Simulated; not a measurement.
ZnPt$_{3}$: what a set of calculations says

Plane-wave DFT with scalar-relativistic PAW potentials. The crystal relaxes under PBE to Pm-3m with a = 3.929 Å, 15.16 Å³/atom. No spin polarisation.

```
CELL_PARAMETERS angstrom
3.92891 0.00000 0.00000
0.00000 3.92891 0.00000
0.00000 0.00000 3.92891
ATOMIC_POSITIONS crystal
Zn 0.00000 0.00000 0.00000
Pt 0.00000 0.50000 0.50000
Pt 0.50000 0.00000 0.50000
Pt 0.50000 0.50000 0.00000
```

Each line comes from a run of its own, at the level named and at that level's relaxed cell.

- Compression. PBEsol: B0 = 246 GPa, B' = 5.3.
- Elasticity. PBEsol: B = 243, G = 82, E = 220 GPa, ν = 0.35 (Hill).
- Under pressure. PBEsol: at 60 GPa the volume is 85.2 % of its rest value, relaxed within the start's symmetry (group found there: Pm-3m).

All values are for 0 K without zero-point motion.

Spin–orbit coupling is left out, which can shift energies with elements as heavy as these.

Time and hardware: 16 of the runs behind this (inputs of 4 atoms) needed 9.2 s to 4.2 min of wall time each (median 18 s), on one thread of various Arm Neoverse and Intel Xeon processors. The hosts were shared, and the program was a development build.
